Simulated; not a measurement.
## KLiBeF₄ — K-41 nuclear quadrupole resonance

Cell: a computed structure from the Materials Project (it need not be an observed phase).

Space group P6_3 (No. 173); a = 5.0148, c = 8.5705 Å, γ = 120.00°.

| site | Wyckoff | site symmetry | x | y | z |
| --- | --- | --- | --- | --- | --- |
| K | 2a | 3.. | 0.0000 | 0.0000 | 0.9981 |
| Li | 2b | 3.. | 0.3333 | 0.6667 | 0.8027 |
| Be | 2b | 3.. | 0.6667 | 0.3333 | 0.6957 |
| F7 | 6c | 1 | 0.6655 | 0.0389 | 0.7517 |
| F9 | 2b | 3.. | 0.6667 | 0.3333 | 0.5145 |

One atom of each set is listed.

All values are calculated (DFT, PBE, plane waves and PAW, scalar-relativistic, 420 eV cutoff, Γ-centred 5×5×3 k-points, Fermi–Dirac smearing 0.02 eV), not measured.

K-41: I = 3/2, Q = 73.40 mb (year-2017 value). Static lattice, zero field.

Question: Predict the zero-field K-41 lines of each site.

Answer: For I = 3/2 there is one line, ν = (|C_Q|/2)(1 + η²/3)^½.

```csv
site,atoms,V_zz (10²¹ V/m²),C_Q (MHz),η,line frequencies (MHz)
K,2,-1.80,-3.20,0.00,1.60
```

Question: And for 39K (I = 3/2, Q = 60.30 mb) on K?

Answer: C_Q scales with Q to -2.63 MHz, with lines at 1.32 MHz.

An axis of threefold or higher order runs through K, so V_zz lies along it and η is zero.

Hardware: 1 thread of Arm Neoverse N1 (aarch64; 8 cores open to the job, memory cap 2.5 GiB, no GPU), a shared host with a load of 0.3 a core. Wall time 23 s, CPU time 23 s, peak memory 0.43 GiB.
